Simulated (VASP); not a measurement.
**VASP 6.6.1 run: CaH2O2**

INCAR

```
LCHARG = .FALSE.
NBANDS = 20
EDIFF = 1E-7
LREAL = .FALSE.
LASPH = .TRUE.
ISMEAR = -1
IBRION = -1
GGA = PE
ISIF = 2
NELM = 94
ENCUT = 520
LWAVE = .FALSE.
NSW = 0
PREC = Accurate
SIGMA = 0.02
NELECT = 24.02
TIME = 0.5
ALGO = Damped
```

KPOINTS

```
KPOINTS created by Atomic Simulation Environment
0
Gamma
12 12 6
0 0 0
```

POSCAR

```
Ca H  O
 1.0000000000000000
     3.4716947083662775    0.0000000000000000    0.0000000000000000
    -1.7358473541831387    3.0065758116292045    0.0000000000000000
     0.0000000000000000    0.0000000000000000    4.8387441274000000
 Ca  H   O
   1   2   2
Cartesian
  0.0000000000000000  0.0000000000000000  0.0000000000000000
  0.0000000000000000  2.0043838744194691  2.6931171436245531
  1.7358473541831390  1.0021919372097345  2.1456269837754469
  0.0000000000000000  2.0043838744194691  3.6562645903003568
  1.7358473541831390  1.0021919372097345  1.1824795370996437
```

The recommended PBE PAW datasets give the neutral cell 24 valence electrons.

Command

```
mpirun -np 1 vasp_std
```

Predict the outcome of this run.

It didn't converge.

OSZICAR

```
N       E                     dE             d eps       ncg     rms           ort
DAV:   1     0.267963542652E+03    0.26796E+03   -0.12920E+04  2000   0.123E+03
DAV:   2     0.821095442336E+01   -0.25975E+03   -0.24864E+03  2000   0.360E+02
DAV:   3    -0.274162075083E+02   -0.35627E+02   -0.34740E+02  2000   0.139E+02
DAV:   4    -0.312532851890E+02   -0.38371E+01   -0.37849E+01  2000   0.484E+01
DAV:   5    -0.316466725844E+02   -0.39339E+00   -0.38917E+00  2000   0.143E+01
SDA:   6    -0.210448746870E+02    0.10602E+02   -0.17435E+02  2000   0.349E+02   0.000E+00
DMP:   7    -0.257536405919E+02   -0.47088E+01   -0.22479E+01  2000   0.103E+02  -0.173E+02
DMP:   8    -0.271989357850E+02   -0.14453E+01   -0.16139E+01  2000   0.280E+01   0.129E+01
DMP:   9    -0.275587752802E+02   -0.35984E+00   -0.38822E+00  2000   0.135E+01  -0.172E+01
DMP:  10    -0.277948606800E+02   -0.23609E+00   -0.13368E+00  2000   0.209E+00   0.174E+00
...
DMP:  86    -0.278564881390E+02   -0.16781E-05   -0.16356E-05  2000   0.217E-05   0.331E-05
DMP:  87    -0.278564897785E+02   -0.16395E-05   -0.15991E-05  2000   0.212E-05   0.323E-05
DMP:  88    -0.278564913815E+02   -0.16030E-05   -0.15649E-05  2000   0.208E-05   0.316E-05
DMP:  89    -0.278564929498E+02   -0.15683E-05   -0.15303E-05  2000   0.203E-05   0.309E-05
DMP:  90    -0.278564944835E+02   -0.15337E-05   -0.14959E-05  2000   0.198E-05   0.303E-05
DMP:  91    -0.278564959830E+02   -0.14995E-05   -0.14631E-05  2000   0.194E-05   0.296E-05
DMP:  92    -0.278564974503E+02   -0.14673E-05   -0.14303E-05  2000   0.190E-05   0.289E-05
DMP:  93    -0.278564988848E+02   -0.14345E-05   -0.13974E-05  2000   0.185E-05   0.283E-05
DMP:  94    -0.278565002852E+02   -0.14004E-05   -0.13660E-05  2000   0.181E-05   0.276E-05
   1 F= -.27856500E+02 E0= -.27856475E+02  d E =-.509248E-04
```

Standard output (part)

```
POSCAR found type information on POSCAR CaH O
 POSCAR found :  3 types and       5 ions
 LDA part: xc-table for (Slater+PW92), standard interpolation
 POSCAR, INCAR and KPOINTS ok, starting setup
 WAVECAR not read
 entering main loop
 final diagonalization occupied
|     The electronic self-consistency was not achieved in the given           |
|     number of steps (NELM). The forces and other quantities evaluated       |
|     might not be reliable so examine the results carefully. If you find     |
|     spurious results, we suggest increasing NELM, if you were close to      |
|     convergence or switching to a different ALGO or adjusting the           |
|     density mixing parameters otherwise.                                    |
```

The cell is charged and sits in a uniform background.

The VASP run behind this (5 atoms in its input) lasted 4.3 min of wall time on one MPI rank of Intel Xeon Platinum 8488C. The host was shared, so the time is rough.
